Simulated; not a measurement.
**Ta2H: rattling a relaxed structure**

It was relaxed at this level from a Materials Project cell.

Theory: DFT PBE, scalar-relativistic, plane waves, PAW. Plane waves to 420 eV, a k mesh through Γ of 16×16×10 on the computed 3-atom cell and Gaussian smearing (0.10 eV); no spin polarisation.

The cell below (3 atoms, space group C222 (No. 21)) is relaxed within its symmetry.

```cif
data_structure
_symmetry_space_group_name_H-M 'P 1'
_symmetry_Int_Tables_number 1
_cell_length_a 2.9357
_cell_length_b 2.9357
_cell_length_c 4.7988
_cell_angle_alpha 90.000
_cell_angle_beta 90.000
_cell_angle_gamma 108.662
_cell_volume 39.18
loop_
_atom_site_label
_atom_site_type_symbol
_atom_site_fract_x
_atom_site_fract_y
_atom_site_fract_z
_atom_site_occupancy
Ta1 Ta 0.00000 0.50000 0.26434 1
Ta2 Ta 0.50000 0.00000 0.73566 1
H1 H 0.00000 0.00000 0.00000 1
```

For the test a repeat of it with 6 atoms (edges 2.94, 2.94, 9.60 Å) was strained at random (σ = 1.5 % a component), the atoms were moved at random (σ = 0.15 Å), and all was relaxed again on a coarse 8×8×2 mesh (in the run’s order of axes) with 0.20 eV smearing, with no symmetry imposed.

These runs have no spin–orbit coupling, which can matter for Ta. The cell is a metal run without spin; a magnetic state may lie lower.

Task: Is the structure stable against such a distortion?

Result: It returns, within 1 meV/atom of the unmoved cell on that mesh and with the same symmetry when read at 0.1 Å. No instability shows in this cell; modes of other wave vectors, which need another repeat, aren't tested.

Wall-clock times, where recorded: PBE single point (6 atoms), 8.2 s; PBE cell relaxation (2 runs, 3 to 6 atoms), 94 s to 3.5 min each. They ran on one thread of Intel Xeon Platinum 8259CL (Skylake/Cascade Lake). Launch command: `dft run input.yaml --threads 1 --pin off --max-ram 2560MiB --backend cpu --events-out ev --progress --plain --runs-dir out`. This isn't a like-for-like benchmark. The hosts were shared, so the times are rough. The program was a development build.
